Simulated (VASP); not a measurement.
# CuI (P1) in VASP: reference runs

Reference runs on CuI: the cell as given.

Program: VASP 6.6.1. These are calculated values, not measurements. Logs are shortened: lines on timing, memory, paths and dates and some standing lists are left out, and cuts for length are marked.

## 1. The cell of the first run

The typed cell holds 4 atoms: a = 4.575 Å, b = 4.041 Å, c = 7.186 Å, α = 101.20°, β = 82.91°, γ = 120.44°.

## 2. Single point, PBE (cell sheared at random, sigma 0.06, atoms nudged by 0.01 Å)

Contents of INCAR:

```
PREC     = Accurate       # precision mode
ENCUT    = 520            # plane-wave cutoff, eV
EDIFF    = 1E-7           # SCF threshold, eV
ISMEAR   = -1             # smearing method
SIGMA    = 0.05           # smearing width, eV
LREAL    = F              # projectors in reciprocal space
LASPH    = T              # aspherical terms in the spheres
NELM     = 60             # most SCF steps
ALGO     = Normal         # electronic algorithm
ISIF     = 2              # what is computed and relaxed
LWAVE    = F              # write WAVECAR
LCHARG   = F              # write CHGCAR
GGA      = PE             # functional
NBANDS   = 26             # bands
```

Contents of KPOINTS:

```
Automatic mesh
0
Gamma
  7 8 4
```

Contents of POSCAR:

```
CuI
1.0
    4.5635053500      0.1580099800      0.2822076600
   -2.1449120200      3.4006440800     -0.4083575700
    0.4642348500     -0.5076473200      7.1534027500
Cu I
2 2
Direct
    0.3323262600      0.6659469500      0.0000001700
    0.6663706000      0.3350290200      0.4991103200
    0.3372938800      0.6709258600      0.3857631200
    0.6640092600      0.3280981700      0.8851263900
```

Potentials or basis: VASP PAW PBE potentials, release 64 (Cu, I).

Command:

```bash
$ cat potpaw_PBE.64/Cu/POTCAR potpaw_PBE.64/I/POTCAR > POTCAR
$ mpirun -np 1 vasp_std > vasp.out
```

OUTCAR:

```text
PREC = Accurate
   ENCUT = 520
   EDIFF = 1E-7
   ISMEAR = -1
   LREAL = F
   LASPH = T
   NELM = 60
   ISIF = 2
   GGA = PE

 ion  position               nearest neighbor table
   1  0.332  0.666  0.000-   4 2.49   4 2.57   3 2.77   4 2.80
   2  0.666  0.335  0.499-   3 2.34   3 2.74   3 2.75   4 2.78
   3  0.337  0.671  0.386-   2 2.34   2 2.74   2 2.75   1 2.77
   4  0.664  0.328  0.885-   1 2.49   1 2.57   2 2.78   1 2.80

  LATTYP: Found a triclinic cell.
 ALAT       =     4.3045936178
 B/A-ratio  =     3.8575457685
 C/A-ratio  =     1.0628070380
 COS(alpha) =     0.0044547165
 COS(beta)  =     0.5872027341
 COS(gamma) =     0.7355543728

  Lattice vectors:

 A1 = (  -2.4185933300,  -3.5586540600,   0.1261499100)
 A2 = (  -0.0831277700, -14.4262436000,   8.2224177100)
 A3 = (  -4.5635053500,  -0.1580099800,  -0.2822076600)

Analysis of symmetry for initial positions (statically):
=====================================================================
 Subroutine PRICEL returns:
 Original cell was already a primitive cell.

 Routine SETGRP: Setting up the symmetry group for a
 triclinic supercell.

 Subroutine GETGRP returns: Found  1 space group operations
 (whereof  1 operations were pure point group operations)
 out of a pool of  2 trial point group operations.

The static configuration has the point symmetry C_1 .

Analysis of symmetry for dynamics (positions and initial velocities):
=====================================================================
 Subroutine PRICEL returns:
 Original cell was already a primitive cell.

 Routine SETGRP: Setting up the symmetry group for a
 triclinic supercell.

 Subroutine GETGRP returns: Found  1 space group operations
 (whereof  1 operations were pure point group operations)
 out of a pool of  2 trial point group operations.

The dynamic configuration has the point symmetry C_1 .

 Subroutine INISYM returns: Found  1 space group operations
 (whereof  1 operations are pure point group operations),
 and found     1 'primitive' translations

----------------------------------------------------------------------------------------

                                     Primitive cell

  volume of cell :     112.3228

  direct lattice vectors                    reciprocal lattice vectors
     4.563505350  0.158009980  0.282207660     0.214728149  0.134913309 -0.004360989
    -2.144912020  3.400644080 -0.408357570    -0.011338487  0.289465452  0.021277997
     0.464234850 -0.507647320  7.153402750    -0.009118470  0.011201919  0.141180326

  length of vectors
     4.574952393  4.041260155  7.186403182     0.253631222  0.290467833  0.141917279

  position of ions in fractional coordinates (direct lattice)
     0.332326260  0.665946950  0.000000170
     0.666370600  0.335029020  0.499110320
     0.337293880  0.670925860  0.385763120
     0.664009260  0.328098170  0.885126390

  ion indices of the primitive-cell ions
   primitive index   ion index
                 1           1
                 2           2
                 3           3
                 4           4

----------------------------------------------------------------------------------------

 KPOINTS: Automatic mesh

Automatic generation of k-mesh.
 Grid dimensions read from file:
 generate k-points for:    7    8    4

 Generating k-lattice:

  Cartesian coordinates                     Fractional coordinates (reciprocal lattice)
     0.030675450  0.019273330 -0.000622998     0.142857143 -0.000000000  0.000000000
    -0.001417311  0.036183181  0.002659750     0.000000000  0.125000000  0.000000000
    -0.002279617  0.002800480  0.035295082     0.000000000  0.000000000  0.250000000

  Length of vectors
     0.036233032  0.036308479  0.035479320

  Shift w.r.t. Gamma in fractional coordinates (k-lattice)
     0.000000000  0.000000000  0.000000000

 Subroutine IBZKPT returns following result:
 ===========================================

 Found    114 irreducible k-points:

 Following reciprocal coordinates:
            Coordinates               Weight
  0.000000  0.000000  0.000000      1.000000
  0.142857 -0.000000  0.000000      2.000000
  0.285714 -0.000000  0.000000      2.000000
  0.428571 -0.000000  0.000000      2.000000
 -0.000000  0.125000  0.000000      2.000000
  0.142857  0.125000 -0.000000      2.000000
[... 16 lines left out ...]
 -0.428571  0.375000 -0.000000      2.000000
 -0.285714  0.375000 -0.000000      2.000000
 [... further k-points ...]
   k-points           NKPTS =    114   k-points in BZ     NKDIM =    114   number of bands    NBANDS=     26
   number of dos      NEDOS =    301   number of ions     NIONS =      4
   total plane-waves  NPLWV =  58320
   dimension x,y,z NGX =    36 NGY =   30 NGZ =   54
   dimension x,y,z NGXF=    72 NGYF=   60 NGZF=  108
   ions per type =               2   2
   NGX,Y,Z   is equivalent  to a cutoff of  13.08, 12.34, 12.49 a.u.
   NGXF,Y,Z  is equivalent  to a cutoff of  26.16, 24.68, 24.98 a.u.
 SYSTEM =  unknown system
   PREC   = accura    normal or accurate (medium, high low for compatibility)
   ISTART =      0    job   : 0-new  1-cont  2-samecut
   ICHARG =      2    charge: 1-file 2-atom 10-const
   ISPIN  =      1    spin polarized calculation?
   LNONCOLLINEAR =      F non collinear calculations
   LSORBIT =      F    spin-orbit coupling
   LASPH  =      T    aspherical Exc in radial PAW
   ENCUT  =  520.0 eV  38.22 Ry    6.18 a.u.   8.51  7.51 13.36*2*pi/ulx,y,z
   NELM   =     60;   NELMIN=  2; NELMDL= -5     # of ELM steps
   EDIFF  = 0.1E-06   stopping-criterion for ELM
   LREAL  =      F    real-space projection
   EDIFFG = 0.1E-05   stopping-criterion for IOM
   NSW    =      0    number of steps for IOM
   IBRION =     -1    ionic relax: 0-MD 1-quasi-New 2-CG
   NFREE  =      0    steps in history (QN), initial steepest desc. (CG)
   ISIF   =      2    stress and relaxation
   ISYM   =      2    0-nonsym 1-usesym 2-fastsym
   POTIM  = 0.5000    time-step for ionic-motion
   TEBEG  =    0.0;   TEEND  =   0.0 temperature during run
   PSTRESS=    0.0 pullay stress
   NELECT =      36.0000    total number of electrons
   NUPDOWN=      -1.0000    fix difference up-down
   EMIN   =  10.00;   EMAX   =-10.00  energy-range for DOS
   EFERMI =   0.00;   METHOD = LEGACY
   ISMEAR =    -1;   SIGMA  =   0.05  broadening in eV -4-tet -1-fermi 0-gaus
   EFERMI_NEDOS =   21; number of points for ismear=-14 and -15
   IALGO  =     38    algorithm
   IMIX   =      4    mixing-type and parameters
     AMIX     =   0.40;   BMIX     =  1.00
     AMIX_MAG =   1.60;   BMIX_MAG =  1.00
  volume/ion in A,a.u.               =      28.08       189.50
  Fermi-wavevector in a.u.,A,eV,Ry     =   1.120348  2.117151 17.077758  1.255180
  Thomas-Fermi vector in A             =   2.256994
   LORBIT       =      0    0 simple, 1 ext, 2 COOP (PROOUT), +10 PAW based schemes
   GGA     = PE    functional components
   LHFCALC =     F    Hartree Fock is set to
   AEXX    =    0.0000 exact exchange contribution
   IVDW    =     0    specifies the selected vdW correction
   LEPSILON=     F    determine dielectric tensor
   LRPA    =     F    only Hartree local field effects (RPA)
 non-spin polarized calculation
  energy-cutoff  :      520.00
  volume of cell :      112.32
 maximum number of plane-waves:      3045
 NGX is ok and might be reduce to    36
   NGX = 17   NGY = 15   NGZ = 27

 number of electron      36.0000016 magnetization

 Free energy of the ion-electron system (eV)
  ---------------------------------------------------
  ext. energy  EPLUGINS =         0.00000000
  ---------------------------------------------------
  free energy    TOTEN  =       -10.62159844 eV

  energy without entropy =      -10.62159784  energy(sigma->0) =      -10.62159814

 E-fermi :   4.9184     XC(G=0):  -8.9043

 val. band max:        4.3794617805   @ k =   0.0000   0.0000   0.0000
 cond. band min:       5.4072201630   @ k =   0.0000   0.0000   0.0000
 fundamental gap:      1.0277583825
 Fermi energy:         4.9184036632

 k-point     1 :       0.0000    0.0000    0.0000
  band No.  band energies     occupation
      1      -9.6390      2.00000
      2      -9.0852      2.00000
      3      -1.1078      2.00000
      4       0.4338      2.00000
      5       0.6210      2.00000
      6       0.7477      2.00000
[... 18 lines left out ...]
     25      10.7894      0.00000
     26      11.6660      0.00000

 k-point     2 :       0.1429   -0.0000    0.0000
  band No.  band energies     occupation
      1      -9.5724      2.00000
      2      -9.0488      2.00000
      3      -1.0206      2.00000
      4       0.1867      2.00000
      5       0.4047      2.00000
      6       0.7346      2.00000
[... 18 lines left out ...]
     25      10.7046      0.00000
     26      11.0986      0.00000

 k-point     3 :       0.2857   -0.0000    0.0000
  band No.  band energies     occupation
      1      -9.4082      2.00000
      2      -8.9710      2.00000
      3      -0.9373      2.00000
      4      -0.2396      2.00000
      5      -0.1471      2.00000
      6       0.7150      2.00000
[... 18 lines left out ...]
     25      11.0734      0.00000
     26      11.6286      0.00000

 k-point     4 :       0.4286   -0.0000    0.0000
  band No.  band energies     occupation
      1      -9.2542      2.00000
      2      -8.9194      2.00000
      3      -1.1915      2.00000
      4      -0.6086      2.00000
      5      -0.1056      2.00000
      6       0.6556      2.00000
[... 18 lines left out ...]
     25      12.0238      0.00000
     26      12.3811      0.00000
[... 496 lines left out ...]
      1      -9.0318      2.00000
      2      -8.8574      2.00000
      3      -0.9545      2.00000
      4      -0.6321      2.00000
      5      -0.1037      2.00000
      6       0.3482      2.00000
[... 18 lines left out ...]
     25      11.7840      0.00000
     26      12.1561      0.00000

 k-point    23 :      -0.4286    0.3750   -0.0000
  band No.  band energies     occupation
      1      -9.1360      2.00000
      2      -8.8732      2.00000
      3      -1.0301      2.00000
      4      -0.6440      2.00000
      5      -0.0125      2.00000
      6       0.4210      2.00000
[... 18 lines left out ...]
     25      12.0430      0.00000
     26      12.5539      0.00000

 k-point    24 :      -0.2857    0.3750   -0.0000
  band No.  band energies     occupation
      1      -9.1919      2.00000
      2      -8.8804      2.00000
      3      -0.8858      2.00000
      4      -0.5704      2.00000
      5      -0.1189      2.00000
      6       0.4625      2.00000
[... 18 lines left out ...]
     25      10.7962      0.00000
     26      11.4672      0.00000

 [... further k-points ...]
[... 5 lines left out ...]
  --------------------------------------------------------------------------------------
  -------------------------------------------------------------------------------------
  Total       -0.8612260      4.8767950     -0.0096565     -1.3894891      1.7964996     -1.1352773
  in kB      -12.2845610     69.5627941     -0.1377406    -19.8197269     25.6253400    -16.1936395
  external PRESSURE =      19.0468308 kB  Pullay stress =       0.0000000 kB

 VOLUME and BASIS-vectors are now :
 -----------------------------------------------------------------------------
  energy-cutoff  :      520.00
  volume of cell :      112.32
      direct lattice vectors                 reciprocal lattice vectors
     4.563505350  0.158009980  0.282207660     0.214728149  0.134913309 -0.004360989
    -2.144912020  3.400644080 -0.408357570    -0.011338487  0.289465452  0.021277997
     0.464234850 -0.507647320  7.153402750    -0.009118470  0.011201919  0.141180326

 POSITION                                       TOTAL-FORCE (eV/Angst)
 -----------------------------------------------------------------------------------
      0.08818      2.31716     -0.17816        -0.485018     -0.010330      0.232242
      2.55408      0.99124      3.62158         0.150217      1.406887      0.402552
      0.27925      2.13904      2.58073        -0.298870     -1.546295     -0.469483
      2.73737      0.77133      6.38507         0.633671      0.149737     -0.165311
 -----------------------------------------------------------------------------------
    total drift:                                0.000436      0.000531      0.001215

  FREE ENERGIE OF THE ION-ELECTRON SYSTEM (eV)
  ---------------------------------------------------
  free  energy   TOTEN  =       -10.6215984429 eV

  energy  without entropy=      -10.6215978419  energy(sigma->0) =      -10.62159814
```

Run time: 3.8 min. Hardware: 1 thread of AMD EPYC 9R45 (Zen 5), shared host; peak memory 0.4 GiB.

Results:

```
Free energy            : -10.6216 eV
Pressure               : 1.9 GPa
Largest force          : 1.643 eV/Å
Band gap on the k mesh : 1.03 eV, direct
```

Forces on the atoms (eV/Å):
```
Cu  -0.485 -0.010  0.232
Cu   0.150  1.407  0.403
I   -0.299 -1.546 -0.469
I    0.634  0.150 -0.165
```

Levels at points of the mesh, in eV from the valence-band top:
```csv
k point,band 16,band 17,band 18,band 19,band 20,band 21
"(0.00, 0.00, 0.00)",-0.33,-0.24,0.00,1.03,1.95,4.52
"(0.00, 0.50, 0.00)",-1.45,-1.18,-0.93,2.08,2.22,4.02
"(0.00, 0.00, 0.50)",-0.53,-0.22,-0.18,2.03,2.11,4.40
"(0.00, 0.50, 0.50)",-1.45,-1.15,-0.85,1.83,2.23,3.28
```

Caveat: spin-orbit coupling is left out, which moves the levels of the heavy elements; forces of over 1 eV/Å show positions far from the minimum, so gaps and moduli don't describe the material at rest.
